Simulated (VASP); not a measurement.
**NaTaN2 under changes of volume**

One of the cells (12.143 Å³/atom); the others are scaled copies at fixed shape and fractional positions:

```
CELL_PARAMETERS angstrom
1.57266 0.90798 5.66923
-1.57266 0.90798 5.66923
0.00000 -1.81595 5.66923
ATOMIC_POSITIONS crystal
Ta 0.00000 0.00000 0.00000
Na 0.50000 0.50000 0.50000
N 0.26882 0.26882 0.26882
N 0.73118 0.73118 0.73118
```

The cell comes from a database or a generator and needn't be the stable form of this composition.

```yaml
Program: VASP 6.6.1
Functional: PBE
Potentials_or_basis: VASP PAW PBE potentials, release 64 (Ta_pv, Na_pv, N)
Cutoff: 520 eV
k_mesh: 10 × 10 × 10
Occupations: fermi-dirac, width 0.05 eV
Spin: no spin polarisation
```

```csv
volume (Å³/atom),energy over the lowest point (meV/atom),pressure (GPa),gap on the mesh (eV),largest force (eV/Å)
11.191,50.86,18.9,1.36,1.150
11.429,26.95,13.2,1.35,0.806
11.667,11.03,8.1,1.33,0.488
12.143,0.00,-0.6,1.29,0.077
12.381,3.54,-4.3,1.26,0.327
12.619,?,?,?,?
```

**Question.** What does the run at 12.619 Å³/atom give?

**Answer.** Energy over the lowest point 12.33 meV/atom; pressure -7.7 GPa; gap on the mesh 1.24 eV; largest force 0.559 eV/Å.

Worked out: A Birch-Murnaghan fit of order 3 (a polynomial in V^(-2/3)) to the other rows has its minimum at 12.11 Å³/atom with B0 = V·E''(V) = 202 GPa and B' = 4.3 at fixed shape and positions, which overstates the stiffness. It gives 12.32 meV/atom at 12.619 Å³/atom, against the run's 12.33, and -dE/dV = -7.6 GPa, against -7.7. A straight line through the other rows of the gap, of slope -0.995 eV per unit of ln V, extrapolates to 1.25 eV, against the run's 1.24.

Energies are extrapolated to zero smearing.

Caveats: spin-orbit coupling is left out, which moves the levels of the heavy elements; forces of over 1 eV/Å show positions far from the minimum, so gaps and moduli don't describe the material at rest (some runs).

A mesh can miss the band edges.

Timing: 6 timed runs behind this (PBE equation of state; inputs of 4 atoms) needed 5.2 to 6.6 min of wall time each (median 5.9 min), on one MPI rank of Intel Xeon Platinum 8488C (Sapphire Rapids). Launch command: `mpirun -np 1 vasp_std > vasp.out`. The hosts were shared, so the times are rough.
